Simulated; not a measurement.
WS2 (Tungstenite):

```xyz
6
Lattice="3.1800 0.0000 0.0000 -1.5900 2.7540 0.0000 0.0000 0.0000 12.5000" Properties=species:S:1:pos:R:3 pbc="T T T"
W     1.5900    0.9180    9.3750
W     0.0000    1.8360    3.1250
S     1.5900    0.9180    4.6875
S     0.0000    1.8360   10.9375
S     1.5900    0.9180    1.5625
S     0.0000    1.8360    7.8125
```

| Property | Result |
| --- | --- |
| Program | unnamed code |
| Task | relaxation of cell and atoms |
| Functional | PBE |
| Potentials or basis | SPMS NC |
| Cutoff | 544 eV (not typed: the program's choice for these potentials) |
| k mesh | 10 × 10 × 3 |
| Occupations | fermi-dirac, width 0.05 eV |
| Spin | no spin polarisation |

At the start: volume 18.24 Å³/atom.

**Question.** Where does the relaxation end?

**Answer.** It ends after 12 steps and the volume is 21.30 Å³/atom (+16.7 %); space group P6_3/mmc (No. 194, to 0.05 Å).

The path:
| step | energy change (eV) | largest force (eV/Å) | volume (Å³) |
| --- | --- | --- | --- |
| 1 | 0.0000 | 0.1307 | 109.47 |
| 2 | -0.0441 | 0.1037 | 116.55 |
| 3 | -0.0588 | 0.0428 | 118.46 |
| 4 | -0.0612 | 0.0103 | 120.21 |
| 5 | -0.0613 | 0.0089 | 121.56 |
| 6 | -0.0610 | 0.0041 | 122.06 |
| 7 | -0.0772 | 0.0015 | 122.06 |
| 8 | -0.0784 | 0.0178 | 124.90 |
| 9 | -0.0783 | 0.0043 | 125.92 |
| 10 | -0.0775 | 0.0167 | 127.67 |
| 11 | -0.0774 | 0.0013 | 127.78 |
| 12 | -0.0819 | 0.0019 | 127.78 |

Final structure:
```
W S
1.0
     3.18744    0.00000    0.00000
    -1.59372    2.76041    0.00000
     0.00000    0.00000   14.52293
W S
2 4
Direct
  0.66667 0.33333 0.75000
  0.33333 0.66667 0.25000
  0.66667 0.33333 0.35819
  0.33333 0.66667 0.85819
  0.66667 0.33333 0.14181
  0.33333 0.66667 0.64181
```

Caveat: the volume moved by over 15 %; the plane-wave basis is chosen anew once the cell has moved, so the energies of steps on either side of that aren't comparable; this functional lacks dispersion, which binds the layers, so the pressure and a relaxed spacing across them are unreliable, and here the layers came unbound.

Cost: the PBE cell relaxation behind this (6 atoms in its input) needed 56 s of wall time on 2 threads of Arm Neoverse V2, with a peak memory of 0.44 GiB. Launch command: `dft run input.yaml --threads 2 --pin off --max-ram 5632MiB --backend cpu --events-out ev --progress --plain --runs-dir out`. The host was shared with other jobs. The program was a development build.
